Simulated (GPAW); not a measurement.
Runs of GPAW 26.7.0 on Si2Ni. Symmetry: Fm-3m, No. 225, cubic system. Conventional cell: a = 5.406 Å, b = 5.406 Å, c = 5.406 Å, α = 90.00°, β = 90.00°, γ = 90.00°. Ni (site symmetry m-3m) has 8 Si at 2.34 Å as nearest neighbours. Around Si (site symmetry -43m) lie 4 Ni at 2.34 Å. 

| task | level | potentials or basis | cell | smearing | optimizer | fmax | max steps | convergence | gap on the mesh (eV) | pressure (GPa) | moment (μB) | relaxed volume (Å³/atom) |
| --- | --- | --- | --- | --- | --- | --- | --- | --- | --- | --- | --- | --- |
| single point | PBE | GPAW PAW data sets (gpaw-data 1.2.1), pw | as given | gaussian 0.03 eV | - | - | - | - | none | 5.3 | 0.00 | - |
| single point | PBE | GPAW PAW data sets (gpaw-data 1.2.1), pw | as given | gaussian 0.011 eV | - | - | - | - | none | 5.3 | 0.00 | - |
| relaxation of cell and atoms | RPBE+D4 | the program's PAW data sets (release 1.2.1) made for this functional, pw | relaxed | fermi-dirac 0.05 eV | FIRE | 0.02 eV/Å | 100 | density=1e-05 forces=0.0001 | none | 0.1 | 0.00 | (a) |
| relaxation of cell and atoms | revPBE+D4 | the program's PAW data sets (release 1.2.1) made for this functional, pw | relaxed | fermi-dirac 0.05 eV | BFGS | 0.02 eV/Å | 40 | density=1e-05 forces=0.0001 | none | 0.0 | 0.00 | 12.93 |
| relaxation of cell and atoms | PBE | GPAW PAW data sets (gpaw-data 1.2.1), pw | relaxed | fermi-dirac 0.05 eV | LBFGS | 0.05 eV/Å | 40 | density=1e-05 forces=0.0001 | none | 0.1 | 0.00 | 13.60 |
| single point | PBE | GPAW PAW data sets (gpaw-data 1.2.1), pw | as given | gaussian 0.025 eV | - | - | - | - | none | 5.3 | 0.00 | - |
| relaxation of cell and atoms | RPBE | the program's PAW data sets (release 1.2.1) made for this functional, pw | relaxed | fermi-dirac 0.05 eV | LBFGS | 0.01 eV/Å | 40 | density=1e-05 forces=0.0001 | none | 0.0 | 0.00 | (b) |
| relaxation of cell and atoms | PBE+D4 | GPAW PAW data sets (gpaw-data 1.2.1), pw | relaxed | fermi-dirac 0.05 eV | BFGS | 0.02 eV/Å | 100 | density=1e-05 forces=0.0001 | none | -0.2 | 0.00 | 13.17 |
| relaxation of cell and atoms | RPBE+D3(BJ) | the program's PAW data sets (release 1.2.1) made for this functional, pw | relaxed | fermi-dirac 0.05 eV | BFGS | 0.02 eV/Å | 40 | density=1e-05 forces=0.0001 | none | 0.0 | 0.00 | 11.81 |
| relaxation of cell and atoms | LDA | the program's PAW data sets (release 1.2.1) made for this functional, pw | relaxed | fermi-dirac 0.05 eV | LBFGS | 0.02 eV/Å | 40 | density=1e-05 forces=0.0001 | none | 0.1 | 0.00 | 12.87 |
| single point | PBE | GPAW PAW data sets (gpaw-data 1.2.1), pw | as given | gaussian 0.019 eV | - | - | - | - | none | 5.3 | 0.00 | - |

Alike in all rows: spin collinear, ferromagnetic start; k mesh 9 × 9 × 9; cutoff (eV) 600.

Problem. Fill in the values left out.

Solution. (a) 12.88; (b) 13.87.

Caveats: the stock nickel data set gives pressures a few GPa off other programs; each step starts from the last one's moments, so a moment once lost doesn't come back (some runs); the real-space grid changes only in steps as the cell moves (some runs); pairwise dispersion overbinds metals, which lowers pressure and volume (some runs); the volume moved by -10 % from the deposited cell, more than functionals usually miss (some runs).

A k mesh can miss the band edges.

A gap of «none» marks a metal or a gap under the smearing width.

Not every run made on this cell is shown here.

Timing: 11 timed runs behind this (inputs of 3 atoms) needed 62 s to 9.6 min of wall time each (median 2.8 min), on one thread of Arm Neoverse V1. Of these: PBE single point (4 runs), 62 to 64 s each; PBE+D4 cell relaxation, 72 s; PBE cell relaxation, 3 min; RPBE cell relaxation, 3.9 min; revPBE+D4 cell relaxation, 5.8 min; RPBE+D4 cell relaxation, 9.6 min. This isn't a like-for-like benchmark. The hosts were shared with other jobs.
